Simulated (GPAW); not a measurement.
Here is a GPAW 26.7.0 calculation.

Contents of run.py:

```python
import numpy as np
from ase.dft.bandgap import bandgap
from ase.io import read, write
from ase.units import GPa
from gpaw import GPAW, PW
from gpaw.spinorbit import soc_eigenstates

atoms = read('PrO2.cif')
atoms.set_initial_magnetic_moments([2.0, 0.0, 0.0])

calc = GPAW(mode=PW(800),
            xc='PBE',
            kpts={'size': (6, 6, 6), 'gamma': True},
            occupations={'name': 'fermi-dirac', 'width': 0.05},
            nbands=27,
            convergence={'density': 1e-05, 'energy': 1e-05},
            maxiter=150,
            txt='gpaw.txt')
atoms.calc = calc
energy = atoms.get_potential_energy()
forces = atoms.get_forces()
stress = atoms.get_stress()
calc.write('gs.gpw')
write('result.traj', atoms)
print(f'Energy: {energy:.6f} eV')
print('Forces (eV/A):')
print(forces.round(4))
print('Stress (GPa):', (stress / GPa).round(3))
print('Moments:', calc.get_magnetic_moments().round(3))
print('Fermi level:', round(calc.get_fermi_level(), 4), 'eV')
print(f'Gap: {bandgap(calc)[0]:.4f} eV, direct: {bandgap(calc, direct=True)[0]:.4f} eV')

path = atoms.cell.bandpath('GXWKGLUWLK,UX', npoints=100, eps=1e-4)
bs_calc = calc.fixed_density(kpts=path, symmetry='off', nbands=39,
                             convergence={'bands': 'CBM+6.0', 'eigenstates': 1e-6}, txt='bands.txt')
bs = bs_calc.band_structure()
bs.write('bs.json')
print(f'Gap on the path: {bandgap(bs_calc)[0]:.4f} eV')

soc = soc_eigenstates(bs_calc, theta=0, phi=0)
np.savetxt('soc_bands.dat', soc.eigenvalues(), fmt='%.4f')
mesh = soc_eigenstates('gs.gpw', theta=0, phi=0)
np.savetxt('soc_mesh.dat', mesh.eigenvalues(), fmt='%.4f')
print('Fermi level with spin-orbit coupling:', round(mesh.fermi_level, 4), 'eV')
```

The input PrO2.cif:

```cif
data_PrO2
_cell_length_a 3.80494159
_cell_length_b 3.80494159
_cell_length_c 3.80494159
_cell_angle_alpha 60.00000000
_cell_angle_beta 60.00000000
_cell_angle_gamma 60.00000000
_space_group_name_H-M_alt 'P1'
_space_group_name_Hall 'P 1'
_space_group_IT_number 1
loop_
_space_group_symop_operation_xyz
'x,y,z'
loop_
_atom_site_label
_atom_site_type_symbol
_atom_site_symmetry_multiplicity
_atom_site_Wyckoff_symbol
_atom_site_fract_x
_atom_site_fract_y
_atom_site_fract_z
_atom_site_occupancy
Pr1 Pr 1 a 0.0000000000 0.0000000000 0.0000000000 1
O1 O 1 a 0.7500000000 0.7500000000 0.7500000000 1
O2 O 1 a 0.2500000000 0.2500000000 0.2500000000 1
```

Potentials or basis: GPAW PAW data sets (gpaw-data 1.2.1), pw.

Launch:

```sh
$ OMP_NUM_THREADS=1 python run.py
```

Question: Predict the pressure.

Answer: 5.5 GPa.

Question: Predict the net moment.

Answer: 1.00 μB per cell.

Question: What does it give for the site moments?

Answer: Pr +1.16; O -0.07 μB.

Levels at the corners of the path, in eV from the Fermi level:
```tsv
point	band 23	band 24	band 25	band 26	band 27	band 28
Γ	-1.87	-1.85	0.10	0.11	0.18	0.47
X	-1.93	-1.90	-0.13	-0.04	0.12	0.16
W	-2.00	-1.86	-0.09	0.03	0.13	0.26
K	-1.65	-1.54	-0.09	0.04	0.15	0.18
Γ	-1.87	-1.85	0.10	0.11	0.18	0.47
L	-2.04	-2.02	-0.14	0.02	0.12	0.16
U	-1.65	-1.54	-0.08	0.02	0.12	0.19
W	-2.00	-1.86	-0.09	0.03	0.13	0.26
L	-2.04	-2.02	-0.14	0.02	0.12	0.16
K	-1.65	-1.54	-0.09	0.04	0.15	0.18
U	-1.65	-1.54	-0.08	0.02	0.12	0.19
X	-1.93	-1.90	-0.13	-0.04	0.12	0.16
```

Caveat: one-centre terms of the f shell are cut off; the magnetic or orbital state may not be the lowest; spin-orbit coupling was added after a scalar SCF, so levels and gaps hold it while energy, forces, pressure and moments don't; this program's spin-orbit splittings come out too wide for heavy elements; without U or exact exchange the f levels are misplaced, which can close gaps and shift moments and volumes. The state reached can hang on the start; a lower one may exist.

**Measured values to compare with.**

“Strengths of covalent bonds in LnO2 determined from O K-edge XANES spectra using a Hubbard model”, 2023, pmc:10646950 reports, for a powder of PrO2: band gap 2 ± 0.05 eV (optical).

Against the measured gap of PrO2, 2 eV (optical; powder; “Strengths of covalent bonds in LnO2 determined from O K-edge XANES spectra using a Hubbard model”, 2023, pmc:10646950), the calculated 0.00 eV is off by -2.00 eV. So large a miss can be the level of theory's own, or it may mean another phase, state or a wrong row. The value is that of PBE, without temperature or zero-point motion. Semilocal functionals fall short of measured gaps as a rule. The run's magnetic order (collinear spin, ferromagnetic start, spin-orbit coupling) needn't be the measured crystal's.

Time and hardware: the PBE band structure behind this (3 atoms in its input) took 2.1 min of wall time on one thread of Intel Xeon Platinum 8488C (Sapphire Rapids). The host was shared with other jobs.
